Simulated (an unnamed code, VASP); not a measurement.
# Two plane-wave programs on Ni3Ge

```
Ge Ni
1.0
     3.57679    0.00000    0.00000
     0.00000    3.57679    0.00000
     0.00000    0.00000    3.57679
Ge Ni
1 3
Direct
  0.00000 0.00000 0.00000
  0.50000 0.50000 0.00000
  0.00000 0.50000 0.50000
  0.50000 0.00000 0.50000
```

Change from the starting cell: volume scaled by 1.04.

Alike in both runs: task single point; functional PBE; k mesh 8 × 8 × 8; occupations fermi-dirac, width 0.05 eV; collinear spin, ferromagnetic start.

```csv
,VASP,unnamed code
version,VASP 6.6.1,unnamed code
potentials or method,"VASP PAW PBE potentials, release 64 (Ge_d, Ni)",unnamed-code PAW
plane-wave cutoff (eV),520,420
valence electrons in the cell,44,68
```

VASP gave:

- gap on the k mesh at the Fermi level (eV): none
- pressure (GPa): 0.4
- net moment per atom (μB): 0.00

Task: Which values does the unnamed code return?

Result: gap on the k mesh at the Fermi level (eV): none; pressure (GPa): 0.2; net moment per atom (μB): 0.00.

A gap of «none» marks a metal or a gap that the smearing closes. The two sets of potentials don't hold the same shells in valence.

Caveats: the starting moments weren't kept (unnamed code).

Run times:

- unnamed code: 10 s of wall time on 2 threads of an Arm Neoverse N1, started by `dft run input.yaml --threads 2 --pin off --max-ram 5120MiB --backend cpu --events-out ev --progress --plain --runs-dir out`.

Each run was timed once on a shared host, so it is rough. A time includes anything else that the run computed. The unnamed code was a development build.
